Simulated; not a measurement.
# TiSi: a hydrostatic pressure series

One table from this session's results is given with a row withheld; the runs are named, their logs left out.

Program: an electronic-structure code. Level of theory: DFT PBEsol, scalar-relativistic, plane waves, PAW. These are calculated values, not measurements.

## Starting point

It takes space group Cmmm (No. 65, orthorhombic). The conventional cell has a = 3.601 Å, b = 4.143 Å, c = 3.789 Å, α = 90.00°, β = 90.00°, γ = 90.00°. Ti (site symmetry mmm) is surrounded by 8 Si at 2.61 to 2.81 Å and 4 Ti at 2.74 Å. Around Si (site symmetry mmm) lie 8 Ti at 2.61 to 2.81 Å and 4 Si at 2.74 Å.

Coordinates:

```cif
data_structure
_symmetry_space_group_name_H-M 'Cmmm'
_symmetry_Int_Tables_number 65
_cell_length_a 3.6008
_cell_length_b 4.1429
_cell_length_c 3.7893
_cell_angle_alpha 90.000
_cell_angle_beta 90.000
_cell_angle_gamma 90.000
_cell_volume 56.53
loop_
_atom_site_label
_atom_site_type_symbol
_atom_site_symmetry_multiplicity
_atom_site_Wyckoff_symbol
_atom_site_fract_x
_atom_site_fract_y
_atom_site_fract_z
_atom_site_occupancy
Ti1 Ti 2 b 0.00000 0.50000 0.00000 1
Si1 Si 2 d 0.00000 0.00000 0.50000 1
```

It is the result of an earlier relaxation at this level (volume 14.13 Å³/atom; gap on the mesh: none (metal)).

Set-up of the first run:

Contents of input.yaml:

```yaml
crystal:
  lattice:
    - [3.6239848878, 0.0, 0.0]
    - [0.0, 7.6273795483, 0.0]
    - [0.0, 0.0, 4.1695831845]
  atoms:
    - { symbol: Ti, position: [0.0, 0.5, 0.0507574441] }
    - { symbol: Ti, position: [0.5, 0.5, 0.5507434942] }
    - { symbol: Ti, position: [0.5, 0.0, 0.5507465083] }
    - { symbol: Ti, position: [0.0, 0.0, 0.0507528502] }
    - { symbol: Si, position: [0.0, 0.7499993729, 0.550748387] }
    - { symbol: Si, position: [0.0, 0.2500006271, 0.550748387] }
    - { symbol: Si, position: [0.5, 0.2499997041, 0.0507514646] }
    - { symbol: Si, position: [0.5, 0.7500002959, 0.0507514646] }
basis:
  ecutwfc: 420
kpoints:
  mp_grid: { grid: [10, 6, 10] }
hamiltonian:
  xc: pbesol
scf:
  occupations: { method: gaussian, width: 0.1 }
output:
  forces: true
  stress: true
  eigenvalues: true
relax:
  adjacent_minimum: "off"
  f_tol: 0.008
  max_steps: 50
  cell: { stress_tol: 0.08, p_target: -2.0 }
```

Command:

```console
dft run input.yaml --threads 2 --pin off --max-ram 5120MiB --backend cpu --events-out ev --progress --plain --runs-dir out
```

Steps of the session up to this table: -2 GPa; 2 GPa; Target pressure 5 GPa; Target pressure 10 GPa; Target pressure 20 GPa.

One of the session's tables, all rows but one given; the rest of the session is left out.

| P (GPa) | V (Å³/atom) | a (Å) | b (Å) | c (Å) | ΔH (eV/atom) |
| --- | --- | --- | --- | --- | --- |
| -2 | 14.35 | 3.610 | 7.599 | 4.184 | -0.178 |
| 0 | 14.13 | 3.601 | 7.579 | 4.143 | 0.000 |
| 2 | 13.93 | 3.591 | 7.558 | 4.106 | 0.175 |
| 5 | ? | ? | ? | ? | ? |
| 10 | 13.27 | 3.554 | 7.488 | 3.989 | 0.853 |
| 20 | 12.62 | 3.514 | 7.410 | 3.876 | 1.660 |

Q: Estimate the row for P (GPa) = 5 from the others.

Worked estimate for «V (Å³/atom)». A straight line through the neighbours (2, 13.93) and (10, 13.27) gives 13.93 + (13.27 − 13.93) × (5 − 2) / (10 − 2) = 13.68; a parabola fitted to 4 rows on both sides gives 13.67.

The run gave: V (Å³/atom): 13.67; a (Å): 3.579; b (Å): 7.531; c (Å): 4.056; ΔH (eV/atom): 0.433. In «V (Å³/atom)» the line misses by +0.01 and the parabola by 0.00.

ΔH is E + PV over the energy at zero pressure; a, b and c are the vectors of the computed cell. 

Caveats from the session: Warnings in the runs' records: structure snapped to symmetry.

Time and hardware: 5 of the runs behind this (inputs of 8 atoms) took 60 s to 1.9 min of wall time each (median 68 s), on 2 threads of Intel Xeon Platinum 8488C (Sapphire Rapids). The hosts were shared, so the times are rough. The program was a development build.
